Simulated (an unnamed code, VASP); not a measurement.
Rh, level by level in two programs

```
Rh
1.0
     0.00000    1.85911    1.85911
     1.85911    0.00000    1.85911
     1.85911    1.85911    0.00000
Rh
1
Cartesian
  0.0000 0.0000 0.0000
```

Single points on this cell with VASP 6.6.1 and the unnamed code. Each row is one pair of runs. Alike in all rows: k mesh: 12 × 12 × 12.

```tsv
level	spin	smearing	VASP's potentials, cutoff	unnamed code's potentials, cutoff	gap on the k mesh at the Fermi level (eV), VASP	gap on the k mesh at the Fermi level (eV), the unnamed code
r2SCAN	off	fermi-dirac, width 0.05 eV	VASP PAW PBE potentials, release 64 (Rh_pv), 520 eV	unnamed-code PAW, 500 eV	none	none
revPBE	off	fermi-dirac, width 0.05 eV	VASP PAW PBE potentials, release 64 (Rh_pv), 520 eV	PseudoDojo standard (PBEsol files), 1197 eV	none	none
RPBE	non-collinear, zero start, SOC	fermi-dirac, width 0.1 eV	VASP PAW PBE potentials, release 64 (Rh_pv), 520 eV	unnamed-code PAW, 420 eV	none	none
LDA	off	fermi-dirac, width 0.05 eV	VASP PAW LDA potentials, release 64 (Rh_pv), 520 eV	unnamed-code PAW, 420 eV	none	none
PBE	off	fermi-dirac, width 0.05 eV	VASP PAW PBE potentials, release 64 (Rh_pv), 520 eV	unnamed-code PAW, 420 eV	none	none
```

A gap of «none» marks a metal or a gap that the smearing closes.

Wall times: PBE single point in the unnamed code, 0.62 s on 2 threads. Between them, the runs used 1 to 2 threads of various AMD EPYC, Arm Neoverse and Intel Xeon processors. The hosts were shared with other jobs. The unnamed code was a development build.
